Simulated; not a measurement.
# Relaxing zirconium (hcp)

Level of theory: DFT, RPBE, plane waves (420 eV) with PAW, scalar-relativistic. (PAW data from PBE, frozen cores regenerated.)

k-point mesh 11×11×6, Fermi-Dirac smearing 0.05 eV, starting moments 1.00 ×2 μB. Cell and atoms relax.

Starting structure:

```
Zr
1.0
     3.23200    0.00000    0.00000
    -1.61600    2.79899    0.00000
     0.00000    0.00000    5.14700
Zr
2
Direct
  0.33333 0.66667 0.25000
  0.66667 0.33333 0.75000
```

Problem. The pressure at the start is 2.6 GPa. By how much does the volume change?

Solution. From 23.28 to 23.95 Å³ per atom, 2.9 %. The final cell has a = 3.261 Å, c = 5.200 Å (c/a = 1.595).

Problem. How much energy does the relaxation gain?

Solution. 5.4 meV per atom.

Path of the relaxation (the plane waves are chosen anew near the end, which can shift the energy a little):

```csv
step,E − E(final) (meV/atom),V (Å³/atom),P (GPa),max force (eV/Å)
0,5.39,23.281,2.64,0.000
1,0.09,23.972,-0.10,0.000
2,0.07,23.947,0.00,0.000
3,0.00,23.947,0.00,0.000
```

Problem. Which magnetic state does it end in?

Solution. non-magnetic.

A run of the RPBE relaxation behind this (2 atoms in its input) took 7.5 s on 4 threads (processor not recorded). The program was a development build.
